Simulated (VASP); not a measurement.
# CdO (Monteponite) (Fm-3m) in VASP: equation of state, part 2 of 2

VASP 6.6.1. The steps go on from the part before.

### 3 Equation of state, PBE, 12.45 Å³/atom (volume scaled by 0.96)

Contents of INCAR:

```
SYSTEM = CdO
  ALGO = Normal
  EDIFF = 1E-7
  ENCUT = 520
  GGA = PE
  ISIF = 2
  ISMEAR = -1
  LASPH = .True.
  LCHARG = .False.
  LREAL = .False.
  LWAVE = .False.
  NBANDS = 16
  NELM = 60
  PREC = Accurate
  SIGMA = 0.05
```

Contents of KPOINTS:

```
k-points
0
Gamma
  10 10 10
  0 0 0
```

Contents of POSCAR:

```
CdO
1.0
    0.0000000000      2.3177461075      2.3177461075
    2.3177461075      0.0000000000      2.3177461075
    2.3177461075      2.3177461075      0.0000000000
Cd O
1 1
Direct
    0.0000000000      0.0000000000      0.0000000000
    0.5000000000      0.5000000000      0.5000000000
```

Potentials or basis: VASP PAW PBE potentials, release 64 (Cd, O).

Command:

```
> cat potpaw_PBE.64/Cd/POTCAR potpaw_PBE.64/O/POTCAR > POTCAR
> mpirun -np 1 vasp_std > vasp.out
```

OUTCAR:

```text
SYSTEM = CdO
   EDIFF = 1E-7
   ENCUT = 520
   GGA = PE
   ISIF = 2
   ISMEAR = -1
   LASPH = .True.
   LREAL = .False.
   NELM = 60
   PREC = Accurate

 ion  position               nearest neighbor table
   1  0.000  0.000  0.000-   2 2.32   2 2.32   2 2.32   2 2.32   2 2.32   2 2.32
   2  0.500  0.500  0.500-   1 2.32   1 2.32   1 2.32   1 2.32   1 2.32   1 2.32

  LATTYP: Found a face centered cubic cell.
 ALAT       =     4.6354922150

  Lattice vectors:

 A1 = (   0.0000000000,   2.3177461075,   2.3177461075)
 A2 = (   2.3177461075,   0.0000000000,   2.3177461075)
 A3 = (   2.3177461075,   2.3177461075,   0.0000000000)

Analysis of symmetry for initial positions (statically):
=====================================================================
 Subroutine PRICEL returns:
 Original cell was already a primitive cell.

 Routine SETGRP: Setting up the symmetry group for a
 face centered cubic supercell.

 Subroutine GETGRP returns: Found 48 space group operations
 (whereof 48 operations were pure point group operations)
 out of a pool of 48 trial point group operations.

The static configuration has the point symmetry O_h .

[... 182 lines left out ...]
 E-fermi :   2.6028     XC(G=0): -11.9310

 val. band max:        2.4423735219   @ k =   0.5000   0.0000   0.0000
 cond. band min:       3.1009358749   @ k =   0.1000   0.0000   0.0000
 fundamental gap:      0.6585623529
 Fermi energy:         2.6028454629

 k-point     1 :       0.0000    0.0000    0.0000
  band No.  band energies     occupation
      1     -15.2442      2.00000
      2      -4.3512      2.00000
      3      -4.3512      2.00000
      4      -4.3512      2.00000
      5      -4.0166      2.00000
      6      -4.0166      2.00000
[... 737 lines left out ...]
      3      -4.7417      2.00000
      4      -4.6214      2.00000
      5      -3.9078      2.00000
      6      -3.6480      2.00000
[... 8 lines left out ...]
     15      23.1646      0.00000
     16      25.2297      0.00000

 [... further k-points ...]

------------------------ aborting loop because EDIFF is reached ----------------------------------------

  FORCE on cell =-STRESS in cart. coord.  units (eV):
  Direction    XX          YY          ZZ          XY          YZ          ZX
  --------------------------------------------------------------------------------------
  -------------------------------------------------------------------------------------
  Total        2.3073273      2.3073273      2.3073273      0.0000000      0.0000000     -0.0000000
  in kB      148.4541050    148.4541050    148.4541050      0.0000000      0.0000000     -0.0000000
  external PRESSURE =     148.4541050 kB  Pullay stress =       0.0000000 kB

 VOLUME and BASIS-vectors are now :
 -----------------------------------------------------------------------------
  energy-cutoff  :      520.00
  volume of cell :       24.90
      direct lattice vectors                 reciprocal lattice vectors
     0.000000000  2.317746108  2.317746108    -0.215726821  0.215726821  0.215726821
     2.317746108  0.000000000  2.317746108     0.215726821 -0.215726821  0.215726821
     2.317746108  2.317746108  0.000000000     0.215726821  0.215726821 -0.215726821

 POSITION                                       TOTAL-FORCE (eV/Angst)
 -----------------------------------------------------------------------------------
      0.00000      0.00000      0.00000         0.000000     -0.000000      0.000000
      2.31775      2.31775      2.31775         0.000000      0.000000      0.000000
 -----------------------------------------------------------------------------------
    total drift:                                0.000000     -0.000000     -0.000000

  FREE ENERGIE OF THE ION-ELECTRON SYSTEM (eV)
  ---------------------------------------------------
  free  energy   TOTEN  =        -7.6241515372 eV

  energy  without entropy=       -7.6236251563  energy(sigma->0) =       -7.62388835
```

stdout:

```text
POSCAR found type information on POSCAR CdO
 POSCAR found :  2 types and       2 ions
 scaLAPACK will be used
 LDA part: xc-table for (Slater+PW92), standard interpolation
 POSCAR, INCAR and KPOINTS ok, starting setup
 FFT: planning ... GRIDC
 FFT: planning ... GRID_SOFT
 FFT: planning ... GRID
 WAVECAR not read
 entering main loop
```

Results:

- Free energy: -7.6242 eV
- Pressure: 14.8 GPa
- Band gap on the k mesh: none (metal or under the smearing width)

### 4 Equation of state, PBE, 12.71 Å³/atom (volume scaled by 0.98)

Contents of INCAR:

```
PREC = Accurate
ENCUT = 520
EDIFF = 1E-7
ISMEAR = -1
SIGMA = 0.05
LREAL = F
LASPH = T
NELM = 80
ALGO = Normal
ISIF = 2
LWAVE = F
LCHARG = F
GGA = PE
NBANDS = 16
```

Contents of KPOINTS:

```
Automatic mesh
0
Gamma
  10 10 10
```

Contents of POSCAR:

```
CdO
1.0
    0.0000000000      2.3337310685      2.3337310685
    2.3337310685      0.0000000000      2.3337310685
    2.3337310685      2.3337310685      0.0000000000
Cd O
1 1
Direct
    0.0000000000      0.0000000000      0.0000000000
    0.5000000000      0.5000000000      0.5000000000
```

Command:

```
> cat potpaw_PBE.64/Cd/POTCAR potpaw_PBE.64/O/POTCAR > POTCAR
> mpirun -np 1 vasp_std > vasp.out
```

Results (log left out):

* Free energy: -7.6664 eV
* Pressure: 11.0 GPa
* Band gap on the k mesh: none (metal or under the smearing width)

### 5 Equation of state, PBE, 13.23 Å³/atom (volume scaled by 1.02)

Contents of INCAR:

```
SYSTEM = CdO
ALGO = Normal
EDIFF = 1E-7
ENCUT = 520
GGA = PE
ISIF = 2
ISMEAR = -1
LASPH = .TRUE.
LCHARG = .FALSE.
LREAL = .FALSE.
LWAVE = .FALSE.
NBANDS = 16
NELM = 80
PREC = Accurate
SIGMA = 0.05
```

Contents of KPOINTS:

```
k-points
0
G
  10 10 10
  0 0 0
```

Contents of POSCAR:

```
CdO
1.0
    0.0000000000      2.3650600561      2.3650600561
    2.3650600561      0.0000000000      2.3650600561
    2.3650600561      2.3650600561      0.0000000000
Cd O
1 1
Direct
    0.0000000000      0.0000000000      0.0000000000
    0.5000000000      0.5000000000      0.5000000000
```

Command:

```
> cat potpaw_PBE.64/Cd/POTCAR potpaw_PBE.64/O/POTCAR > POTCAR
> mpirun -np 1 vasp_std > vasp.out
```

Results (log left out):

| Quantity | Value |
| --- | --- |
| Free energy | -7.7168 eV |
| Pressure | 4.5 GPa |
| Band gap on the k mesh | none (metal or under the smearing width) |

### 6 Equation of state, PBE, 13.49 Å³/atom (volume scaled by 1.04)

Contents of INCAR:

```
  ALGO = Normal
  EDIFF = 1E-7
  ENCUT = 520
  GGA = PE
  ISIF = 2
  ISMEAR = -1
  LASPH = True
  LCHARG = False
  LREAL = False
  LWAVE = False
  NBANDS = 16
  NELM = 60
  PREC = Accurate
  SIGMA = 0.05
```

Contents of KPOINTS:

```
k-points
0
Gamma
  10 10 10
```

Contents of POSCAR:

```
CdO
1.0
    0.0000000000      2.3804180193      2.3804180193
    2.3804180193      0.0000000000      2.3804180193
    2.3804180193      2.3804180193      0.0000000000
Cd O
1 1
Direct
    0.0000000000      0.0000000000      0.0000000000
    0.5000000000      0.5000000000      0.5000000000
```

Potentials or basis: VASP PAW PBE potentials, release 64 (Cd, O).

Command:

```
> cat potpaw_PBE.64/Cd/POTCAR potpaw_PBE.64/O/POTCAR > POTCAR
> mpirun -np 1 vasp_std > vasp.out
```

Results (log left out):

| Property | Result |
| --- | --- |
| Free energy | -7.7274 eV |
| Pressure | 1.8 GPa |
| Band gap on the k mesh | none (metal or under the smearing width) |

### 7 Equation of state, PBE, 13.75 Å³/atom (volume scaled by 1.06)

Contents of INCAR:

```
ALGO     = Normal         # electronic algorithm
EDIFF    = 1E-7           # SCF threshold, eV
ENCUT    = 520            # plane-wave cutoff, eV
GGA      = PE             # functional
ISIF     = 2              # what is computed and relaxed
ISMEAR   = -1             # smearing method
LASPH    = True           # aspherical terms in the spheres
LCHARG   = False          # write CHGCAR
LREAL    = False          # projectors in reciprocal space
LWAVE    = False          # write WAVECAR
NBANDS   = 16             # bands
NELM     = 80             # most SCF steps
PREC     = Accurate       # precision mode
SIGMA    = 0.05           # smearing width, eV
```

KPOINTS is that of step 6.

Contents of POSCAR:

```
CdO
1.0
    0.0000000000      2.3955803263      2.3955803263
    2.3955803263      0.0000000000      2.3955803263
    2.3955803263      2.3955803263      0.0000000000
Cd O
1 1
Direct
    0.0000000000      0.0000000000      0.0000000000
    0.5000000000      0.5000000000      0.5000000000
```

Command:

```
> cat potpaw_PBE.64/Cd/POTCAR potpaw_PBE.64/O/POTCAR > POTCAR
> mpirun -np 1 vasp_std > vasp.out
```

Results (log left out):

```
Free energy            : -7.7296 eV
Pressure               : -0.7 GPa
Band gap on the k mesh : none (metal or under the smearing width)
```

### 8 Equation of state, PBE

Potentials or basis: VASP PAW PBE potentials, release 64 (Cd, O).

No new run: the results of the series are fitted here.

What came out:

```
Equilibrium volume                      : 13.69 Å³/atom
Bulk modulus                            : 126 GPa
Pressure derivative of the bulk modulus : 4.8
```

Energy against volume, from the lowest point:
```
volume (Å³/atom)  energy (meV/atom)
          12.191              80.39
          12.451              52.72
          12.710              31.61
          12.970              16.38
          13.229               6.38
          13.488               1.07
          13.748               0.00
```

PBE usually gives volumes a little too large and moduli too small. Zero-point motion and thermal expansion aren't in these numbers.
